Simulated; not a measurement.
# Al2O3 (R3m): a series of runs

Runs on Al2O3. Level: PBE. Tasks: single point.

All numbers are computed with an electronic-structure code; they aren't measurements. Logs are shortened: lines on timing, memory, paths and dates and some standing lists are left out, and cuts for length are marked.

## 1. The structure

The structure is trigonal, space group R3m (No. 160). Conventional cell: a = 3.002 Å, b = 3.002 Å, c = 17.300 Å, α = 90.00°, β = 90.00°, γ = 120.00°. Around Al (site symmetry 3m) lie 5 O at 1.73 to 1.96 Å. Al (site symmetry 3m) is surrounded by 6 O at 1.96 to 1.98 Å. O (site symmetry 3m) has 4 Al at 1.96 Å as nearest neighbours. O (site symmetry 3m) has 4 Al at 1.92 to 1.98 Å as nearest neighbours. O (site symmetry 3m) has 3 Al at 1.73 Å as nearest neighbours.

Measurements of this composition are mostly on another form, of space group No. 167.

## 2. Single point, PBE, 8.46 Å³/atom (volume scaled by 0.94)

input.yaml

```yaml
crystal:
  lattice:
    - [1.4702051971, 0.8488233663, 5.6489927118]
    - [-1.4702051971, 0.8488233663, 5.6489927118]
    - [0.0, -1.6976467326, 5.6489927118]
  atoms:
    - { symbol: Al, position: [0.30673961, 0.30673961, 0.30673961] }
    - { symbol: Al, position: [0.80706128, 0.80706128, 0.80706128] }
    - { symbol: O, position: [0.19349481, 0.19349481, 0.19349481] }
    - { symbol: O, position: [0.41787587, 0.41787587, 0.41787587] }
    - { symbol: O, position: [0.97182741, 0.97182741, 0.97182741] }
kpoints:
  mp_grid: { grid: [10, 10, 10] }
scf:
  occupations: { method: fermi_dirac, width: 0.05 }
hamiltonian:
  xc: pbe
  pseudopotentials: { kind: all_electron, lapw: { basis_error: 0.001 } }
output:
  forces: true
  stress: true
  eigenvalues: true
```

Potentials or basis: all-electron LAPW, scalar-relativistic.

Launch:

```
$ dft run input.yaml --threads 4 --pin off --max-ram 12288MiB --backend cpu --events-out ev --progress --plain --runs-dir out
```

Log:

```text
Warning: RAYON_NUM_THREADS=4 ignored (pool sized by the plan → 4); use --threads N
LAPW: plane waves up to 11.452 Å⁻¹, error target 1.0e-3 eV per atom; small_component_spin mean_spin; O in spheres of 0.820 Å, 8 of its electrons in bands, Dirac shells []; Al in spheres of 0.878 Å, 11 of its electrons in bands, Dirac shells [] (how accurate: hamiltonian.pseudopotentials.lapw.basis_error, Limitations)
Engine: dft, aarch64-unknown-linux-gnu
Pseudopotentials: kind: all_electron
Pseudopotential: Al, LAPW, valence charge 11, lapw/all_electron/scalar/gaussian/Al, Koelling and Harmon's equation, gaussian nucleus
Pseudopotential: O, LAPW, valence charge 8, lapw/all_electron/scalar/gaussian/O, Koelling and Harmon's equation, gaussian nucleus
Functional definition: PBE
  parameter kappa = 0.804
  parameter beta = 0.06672455060314922
  exchange = pbe_x(kappa = kappa, mu = beta*pi^2/3)
  correlation = pbe_c(beta = beta)
Crystal: 5 atoms, lattice volume = 42.298 Å³
Basis set: ecut = 499.6646178105401 eV, 1071 PW (Γ), FFT grids on a1−a3, a2−a3, a3, exchange–correlation at level 2
Bands: 28, of which v1, the nominal top of the filled ones, is band 23 counted from 1 (22 counted from 0)
Symmetry: 6 space group operations
Space group: R3m (ITA 160), of the structure as read, at distance tolerance 3.5e-5 Å
k-points: 116 of 1000 (time reversal used)
Non-local potential: Al, projectors of the file, none
Non-local potential: O, projectors of the file, none
Initial density: superposition of atomic densities (chi_scale 0.1, normalization cell, long waves kept (reshape's long-wave potential 0.02 eV rms))
Initial wavefunctions: plane waves of lowest kinetic energy (no species holds an atomic orbital)
Functional: x = pbe(κ = 0.804, μ = 0.2195149727645171), c = pbe(β = 0.06672455060314922)
iter 1 solved again at ethr=2.14e-2 eV; its pass at ethr=1.00e-1 eV (dr2=9.85e0 eV) is discarded
SCF iter   1: F=—  HF=-19371.715082 eV  |F-HF|=—  |Δ(HF+E_count)|=         —  Δρ=1.56e-1  dr2=9.85e0  ethr=2.14e-2  ⟨swp⟩=2.0  Hψ=23149  notcnv=0
preconditioner: auto → none  [insulator: Δε(μ)=7.094 eV  Ē_g=19.117 eV  σ=0.050 eV  W_gap=1.00  n_scr=16 (ndim 8)  ℏωp=28.0 eV  f_vac=0.000  D(μ)=0.00/eV (n_scr^D=0)  ε∞_Penn≈3.1]
iter 2 solved again at ethr=4.88e-4 eV; its pass at ethr=2.14e-2 eV (dr2=2.25e-1 eV) is discarded
SCF iter   2: F=—  HF=-19367.361656 eV  |F-HF|=—  |Δ(HF+E_count)|=    4.35e0  Δρ=3.68e-2  dr2=2.25e-1  ethr=4.88e-4  ⟨swp⟩=2.1  Hψ=17854  notcnv=0
SCF iter   3: F=—  HF=-19366.918889 eV  |F-HF|=—  |Δ(HF+E_count)|=   4.43e-1  Δρ=1.85e-2  dr2=1.18e-1  ethr=4.88e-4  ⟨swp⟩=3.0  Hψ=11345  notcnv=0
SCF iter   4: F=—  HF=-19366.931352 eV  |F-HF|=—  |Δ(HF+E_count)|=         —  Δρ=4.50e-3  dr2=7.87e-3  ethr=2.57e-4  ⟨swp⟩=2.0  Hψ=9860  notcnv=0
the basis was enlarged: its passes take 715.6 KiB over the memory plan, 4 of 4 planned eigensolver slots
SCF iter   5: F=—  HF=-19366.926969 eV  |F-HF|=—  |Δ(HF+E_count)|=   4.38e-3  Δρ=7.20e-4  dr2=1.70e-4  ethr=1.71e-5  ⟨swp⟩=3.0  Hψ=9976  notcnv=0
SCF iter   6: F=—  HF=-19366.926944 eV  |F-HF|=—  |Δ(HF+E_count)|=   2.47e-5  Δρ=3.36e-4  dr2=2.58e-5  ethr=3.69e-7  ⟨swp⟩=3.0  Hψ=9720  notcnv=0
SCF iter   7: F=—  HF=-19366.926979 eV  |F-HF|=—  |Δ(HF+E_count)|=   3.45e-5  Δρ=7.87e-5  dr2=2.28e-6  ethr=5.61e-8  ⟨swp⟩=3.0  Hψ=10259  notcnv=0
SCF iter   8: F=—  HF=-19366.926979 eV  |F-HF|=—  |Δ(HF+E_count)|=   3.86e-7  Δρ=2.82e-5  dr2=3.40e-7  ethr=4.95e-9  ⟨swp⟩=3.0  Hψ=9834  notcnv=0
SCF iter   9: F=-19366.926979 eV  HF=-19366.926979 eV  |F-HF|=2.51e-8  |Δ(HF+E_count)|=   6.31e-8  Δρ=1.06e-5  dr2=1.98e-8  ethr=7.39e-10  ⟨swp⟩=3.0  Hψ=9685  notcnv=0
SCF 1 converged in 9 iterations: F = -19366.926979 eV  dr2 = 1.98e-8
SCF converged after 9 iterations
Free energy (F): -19366.926979 eV
Harris-Foulkes:  -19366.926979 eV  (|F-HF|=2.51e-8)
Internal energy: -19366.926979 eV  (E = F + TS)
E sigma→0 (E₀):  -19366.926979 eV
Fermi energy:    12.624607 eV
--- Per-component energies (eV) ---
  E_band       = -3881.471021
  E_kinetic    = 19402.458643
  E_xc         = -1724.371195
  E_electrostatic = -37045.014427  (all electrons and nuclei)
  E_smearing   = -0.000000  (= −TS)
  E_closure    = 0.000000  (closes the sum)
  E_atoms      = -19330.276356  (free atoms, spherical and without spin; not in F)
  Σ components = -19366.926979   (vs F -19366.926979, Δ=0.00e0)
  Basis errors (estimates in eV, not in F): energy 5.2e-4 per atom: plane waves 4.7e-4 (2.8e-4 summed), levels above the bands 1.3e-91, relativity 9.7e-8, radial functions 4.6e-5, core shells 2.6e-10; eigenvalues (radial functions only) 9.1e-7; not estimated: angular momenta, meshes, grids; target (lapw.basis_error) 1.0e-3; muffin-tin radii O 0.820 Å, Al 0.878 Å
--- Forces (eV/Å), atoms counted from 1 ---
  atom   1  Al     0.00000000    -0.00000000    -0.02004598
  atom   2  Al     0.00000000     0.00000000    -0.04105886
  atom   3  O      0.00000000    -0.00000000     0.25822598
  atom   4  O      0.00000000     0.00000000    -0.17590561
  atom   5  O      0.00000000     0.00000000    -0.02122037
  max |Σ_I F_I| component: 4.84e-6 eV/Å
--- Stress (GPa, compression-positive) ---
       26.179853       0.000000       0.000000
        0.000000      26.179853      -0.000000
        0.000000      -0.000000      21.870636
  P = ⅓ Tr σ = 24.7434 GPa (247.434 kbar)
--- Band table (eV; the first three rows and the last of 116) ---
  k-point 0: bands = ["-494.0430", "-493.6656", "-493.6357", "-90.8855", "-90.5817", "-52.3893", "-52.3355", "-52.3355", "-52.0707", "-52.0707", "-51.9958", "-10.1286", "-8.2366", "-7.0199", "4.9139", "5.4668", "6.1279", "6.1279", "8.0946", "8.0946", "9.0834", "9.0834", "10.1828", "15.0503", "18.2730", "18.5961", "23.2305", "23.2305"]
  k-point 1: bands = ["-494.0430", "-493.6656", "-493.6357", "-90.8853", "-90.5816", "-52.3891", "-52.3369", "-52.3359", "-52.0726", "-52.0712", "-51.9957", "-10.0132", "-8.1741", "-6.9712", "4.6372", "5.3752", "6.0633", "6.1298", "7.9186", "7.9707", "8.6950", "9.0880", "10.0340", "15.6018", "18.6286", "18.8267", "22.8747", "23.5407"]
  k-point 2: bands = ["-494.0430", "-493.6656", "-493.6357", "-90.8850", "-90.5812", "-52.3886", "-52.3406", "-52.3368", "-52.0776", "-52.0725", "-51.9952", "-9.6893", "-8.0007", "-6.8576", "3.9992", "5.0175", "5.9012", "6.0296", "7.3217", "7.6831", "8.2962", "9.0704", "9.6721", "16.6631", "18.9757", "19.6206", "22.1644", "22.9534"]
  k-point 115: bands = ["-494.0430", "-493.6656", "-493.6357", "-90.8855", "-90.5817", "-52.3893", "-52.3355", "-52.3355", "-52.0707", "-52.0707", "-51.9958", "-9.8198", "-8.9892", "-6.4876", "3.7343", "6.1106", "6.1106", "7.9581", "8.1772", "8.1772", "8.3474", "9.0165", "9.0165", "16.4206", "17.3043", "18.2215", "23.1386", "23.1386"]
```

Run time: 47 s. Hardware: 4 threads of Arm Neoverse V1, shared host; peak memory 0.81 GiB.

Results:

| Item | Value |
| --- | --- |
| Free energy | -19366.9270 eV |
| Pressure | 24.7 GPa |
| Largest force | 0.258 eV/Å |
| Band gap on the k mesh | 4.87 eV, direct |

## 3. Single point, PBE, 8.64 Å³/atom (volume scaled by 0.96)

input.yaml: that of step 2 with these lines changed.

```diff
@@ -2,5 +2,5 @@
   lattice:
-    - [1.4702051971, 0.8488233663, 5.6489927118]
-    - [-1.4702051971, 0.8488233663, 5.6489927118]
-    - [0.0, -1.6976467326, 5.6489927118]
+    - [1.480559096, 0.8548011926, 5.6887756614]
+    - [-1.480559096, 0.8548011926, 5.6887756614]
+    - [0.0, -1.7096023852, 5.6887756614]
   atoms:
```

Potentials or basis: all-electron LAPW, scalar-relativistic.

Launch:

```
$ dft run input.yaml --threads 4 --pin off --max-ram 12288MiB --backend cpu --events-out ev --progress --plain --runs-dir out
```

Run time: 47 s. Hardware: 4 threads of Arm Neoverse V1, shared host; peak memory 0.81 GiB.

The run converged. Its results:

```yaml
Free_energy: -19367.0481 eV
Pressure: 18.5 GPa
Largest_force: 0.195 eV/Å
Band_gap_on_the_k_mesh: 4.68 eV, direct
```

## 4. Single point, PBE, 8.82 Å³/atom (volume scaled by 0.98)

input.yaml: that of step 3 with these lines changed.

```diff
@@ -2,5 +2,5 @@
   lattice:
-    - [1.480559096, 0.8548011926, 5.6887756614]
-    - [-1.480559096, 0.8548011926, 5.6887756614]
-    - [0.0, -1.7096023852, 5.6887756614]
+    - [1.490770171, 0.8606965595, 5.7280098368]
+    - [-1.490770171, 0.8606965595, 5.7280098368]
+    - [0.0, -1.7213931191, 5.7280098368]
   atoms:
```

Launch:

```
$ dft run input.yaml --threads 4 --pin off --max-ram 12288MiB --backend cpu --events-out ev --progress --plain --runs-dir out
```

Wall time 47 s (4 threads of Arm Neoverse V1, shared host); peak memory 0.81 GiB.

The run converged. Its results:

- Free energy: -19367.1360 eV
- Pressure: 12.9 GPa
- Largest force: 0.136 eV/Å
- Band gap on the k mesh: 4.49 eV, direct

## 5. Single point, PBE, 9.00 Å³/atom

input.yaml: that of step 4 with these lines changed.

```diff
@@ -2,5 +2,5 @@
   lattice:
-    - [1.490770171, 0.8606965595, 5.7280098368]
-    - [-1.490770171, 0.8606965595, 5.7280098368]
-    - [0.0, -1.7213931191, 5.7280098368]
+    - [1.500843248, 0.8665122532, 5.76671378]
+    - [-1.500843248, 0.8665122532, 5.76671378]
+    - [0.0, -1.7330245065, 5.76671378]
   atoms:
```

Launch:

```
$ dft run input.yaml --threads 4 --pin off --max-ram 12288MiB --backend cpu --events-out ev --progress --plain --runs-dir out
```

Run time: 47 s. Hardware: 4 threads of Arm Neoverse V1, shared host; peak memory 0.81 GiB.

It converged, with:

| Quantity | Value |
| --- | --- |
| Free energy | -19367.1936 eV |
| Pressure | 7.7 GPa |
| Largest force | 0.081 eV/Å |
| Band gap on the k mesh | 4.31 eV, direct |

## 6. Single point, PBE, 9.18 Å³/atom (volume scaled by 1.02)

input.yaml: that of step 5 with these lines changed.

```diff
@@ -2,5 +2,5 @@
   lattice:
-    - [1.500843248, 0.8665122532, 5.76671378]
-    - [-1.500843248, 0.8665122532, 5.76671378]
-    - [0.0, -1.7330245065, 5.76671378]
+    - [1.5107828969, 0.8722509122, 5.8049050505]
+    - [-1.5107828969, 0.8722509122, 5.8049050505]
+    - [0.0, -1.7445018245, 5.8049050505]
   atoms:
```

Potentials or basis: all-electron LAPW, scalar-relativistic.

Launch:

```
$ dft run input.yaml --threads 4 --pin off --max-ram 12288MiB --backend cpu --events-out ev --progress --plain --runs-dir out
```

It took 47 s on 4 threads of Arm Neoverse V1, shared host; peak memory 0.81 GiB.

The run converged. Its results:

```yaml
Free_energy: -19367.2237 eV
Pressure: 3.1 GPa
Largest_force: 0.030 eV/Å
Band_gap_on_the_k_mesh: 4.14 eV, direct
```

## 7. Single point, PBE, 9.36 Å³/atom (volume scaled by 1.04)

input.yaml: that of step 6 with these lines changed.

```diff
@@ -2,5 +2,5 @@
   lattice:
-    - [1.5107828969, 0.8722509122, 5.8049050505]
-    - [-1.5107828969, 0.8722509122, 5.8049050505]
-    - [0.0, -1.7445018245, 5.8049050505]
+    - [1.5205934504, 0.8779150379, 5.8426002953]
+    - [-1.5205934504, 0.8779150379, 5.8426002953]
+    - [0.0, -1.7558300758, 5.8426002953]
   atoms:
```

Launch:

```
$ dft run input.yaml --threads 4 --pin off --max-ram 12288MiB --backend cpu --events-out ev --progress --plain --runs-dir out
```

Wall time 47 s (4 threads of Arm Neoverse V1, shared host); peak memory 0.8 GiB.

It converged, with:

```yaml
Free_energy: -19367.2291 eV
Pressure: -1.1 GPa
Largest_force: 0.018 eV/Å
Band_gap_on_the_k_mesh: 3.97 eV, direct
```

## 8. Single point, PBE, 9.54 Å³/atom (volume scaled by 1.06)

input.yaml: that of step 7 with these lines changed.

```diff
@@ -2,5 +2,5 @@
   lattice:
-    - [1.5205934504, 0.8779150379, 5.8426002953]
-    - [-1.5205934504, 0.8779150379, 5.8426002953]
-    - [0.0, -1.7558300758, 5.8426002953]
+    - [1.5302790201, 0.8835070041, 5.8798153133]
+    - [-1.5302790201, 0.8835070041, 5.8798153133]
+    - [0.0, -1.7670140084, 5.8798153133]
   atoms:
```

Launch:

```
$ dft run input.yaml --threads 4 --pin off --max-ram 12288MiB --backend cpu --events-out ev --progress --plain --runs-dir out
```

Wall time 46 s (4 threads of Arm Neoverse V1, shared host); peak memory 0.79 GiB.

Results (log left out):

| Item | Value |
| --- | --- |
| Free energy | -19367.2118 eV |
| Pressure | -4.9 GPa |
| Largest force | 0.062 eV/Å |
| Band gap on the k mesh | 3.80 eV, direct |

## 9. For comparison

An earlier run on the cell as given: functional PBE; potentials or basis all-electron LAPW, scalar-relativistic; cutoff 478 eV (chosen from the basis error); basis error allowed 0.001 eV/atom; k mesh 10 × 10 × 10; occupations fermi-dirac, width 0.05 eV; no spin polarisation.

* Pressure: 7.7 GPa
* Largest force: 0.081 eV/Å
* Band gap on the k mesh: 4.31 eV, direct
* Loewdin charges: Al +1.27, +1.21; O -0.76, -0.74, -0.80 e
